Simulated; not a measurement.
## ZrO2: the effect of functional

The system is ZrO2.

```
CELL_PARAMETERS angstrom
0.00000 2.51068 2.51068
2.51068 0.00000 2.51068
2.51068 2.51068 0.00000
ATOMIC_POSITIONS crystal
Zr 0.00000 0.00000 0.00000
O 0.75000 0.75000 0.75000
O 0.25000 0.25000 0.25000
```

Measurements of this composition are mostly on another form, of space group No. 14.

The cell isn't the ideal one: volume scaled by 0.96.

Alike in all runs:

```yaml
Program: an electronic-structure code
Task: single point
Potentials_or_basis: all-electron LAPW, scalar-relativistic
Basis_error_allowed: 0.002 eV/atom
k_mesh: 9 × 9 × 9
Occupations: fermi-dirac, width 0.05 eV
Spin: no spin polarisation
```

One run gave: gap on the mesh 3.45 eV; pressure 6.8 GPa. Which functional did it use?
A. LDA
B. r2SCAN
C. PBEsol

C.

```tsv
functional	cutoff	gap on the mesh (eV)	pressure (GPa)
LDA	297 eV (chosen from the basis error)	3.41	0.9
PBEsol	298 eV (chosen from the basis error)	3.45	6.8
r2SCAN	298 eV (chosen from the basis error)	4.06	11.1
```

Caveats: an odd mesh through Γ misses points on the zone boundary, where band edges often lie.

Wall-clock times with 3 atoms in the input: LDA single point, 6.7 s; PBEsol single point, 6.8 s; r2SCAN single point, 8 s. They ran on 2 threads of Arm Neoverse V1. The times give a sense of scale, and aren't a controlled comparison. The hosts were shared, and the program was a development build.
